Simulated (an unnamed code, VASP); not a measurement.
# Two plane-wave programs on HfS2

```
Hf S
1.0
     3.63966    0.00000    0.00000
    -1.81983    3.15204    0.00000
     0.00000    0.00000    6.05556
Hf S
1 2
Direct
  0.00000 0.00000 0.00000
  0.33333 0.66667 0.23605
  0.66667 0.33333 0.76395
```

The cell is a database's computed one.

Alike in both runs: functional PBE; k mesh 8 × 8 × 5; occupations gaussian, width 0.02 eV; no spin polarisation.

```csv
,VASP,unnamed code
version,VASP 6.6.1,unnamed code
potentials or method,"VASP PAW PBE potentials, release 64 (Hf_pv, S)",unnamed-code PAW
plane-wave cutoff (eV),520,420
valence electrons in the cell,22,38
task,optical spectrum,single point
```

|  | VASP | unnamed code | unnamed code less VASP |
| --- | --- | --- | --- |
| gap on the k mesh at the Fermi level (eV) | 1.22 | 1.20 | -0.017 |
| least direct gap on the mesh (eV) | 1.93 | 1.92 | -0.012 |
| pressure (GPa) | 1.3 | 1.9 | +0.56 |
| largest component of the traceless stress (GPa) | 0.65 | 0.56 | -0.087 |
| rms of the force components (eV/Å) | 0.070 | 0.102 | +0.0316 |

Atom by atom the forces differ by 0.032 eV/Å (rms over components). The two sets of potentials don't hold the same shells in valence.

Caveats: spin-orbit coupling is left out, which moves the levels of the heavy elements; this functional lacks dispersion, which binds the layers, so the pressure and a relaxed spacing across them are unreliable; spectra need much finer meshes, so this one isn't converged (VASP); independent-particle spectra lack excitons (VASP); an odd mesh through Γ misses points on the zone boundary, where band edges often lie (VASP); odd divisions of the mesh miss points on the zone boundary, where band edges often lie, so the gap on the mesh can be too wide (unnamed code).

How long it took:

- unnamed code: 2.3 s of wall time on 2 threads of an Intel Xeon at 2.7 GHz, started by `dft run input.yaml --threads 2 --pin off --max-ram 5632MiB --backend cpu --events-out ev --progress --plain --runs-dir out`.

Each run was timed once on a shared host, so it is rough. A time includes anything else that the run computed. The unnamed code was a development build. These times show the scale of the cost.
